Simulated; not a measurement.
Crystal: NiTe2 (Melonite).

```
CELL_PARAMETERS angstrom
3.86100 0.00000 0.00000
-1.93050 3.34372 0.00000
0.00000 0.00000 5.29700
ATOMIC_POSITIONS crystal
Te 0.66667 0.33333 0.75000
Te 0.33333 0.66667 0.25000
Ni 0.00000 0.00000 0.00000
```

Base run:

- Program: an electronic-structure code
- Functional: PBE
- Potentials or basis: built-in PAW
- Cutoff: 420 eV (not typed: the program's choice for these potentials)
- k mesh: 7 × 7 × 4
- Occupations: fermi-dirac, width 0.05 eV
- Spin: collinear spin, ferromagnetic start
- Starting moments: [0.0, 0.0, 1.5] μB
- Fixed moment: 1.5 μB

Its results: pressure 2.7 GPa; site moments Te +0.20; Ni +0.62 μB; largest force 0.257 eV/Å.

The run is repeated on the same cell with these changes: fixed moment from 1.5 μB to 1.2 μB; moments at the start from [0.0, 0.0, 1.5] to [0.0, 0.0, 1.2]. What comes out?

Pressure 2.1 GPa; site moments Te +0.16; Ni +0.51 μB; largest force 0.159 eV/Å.

Caveats: the total moment is fixed, so each spin has its own Fermi level; a cell with one magnetic atom can't hold antiferromagnetic order, which such compounds often take; the thresholds are loose for stress.

Timing: of two timed runs behind this (PBE single point; inputs of 3 atoms), the shorter took 5 s of wall time and the longer 5.3 s, on 2 threads of Arm Neoverse V2. Launch command: `dft run input.yaml --threads 2 --pin off --max-ram 5632MiB --backend cpu --events-out ev --progress --plain --runs-dir out`. The hosts were shared, and the program was a development build.
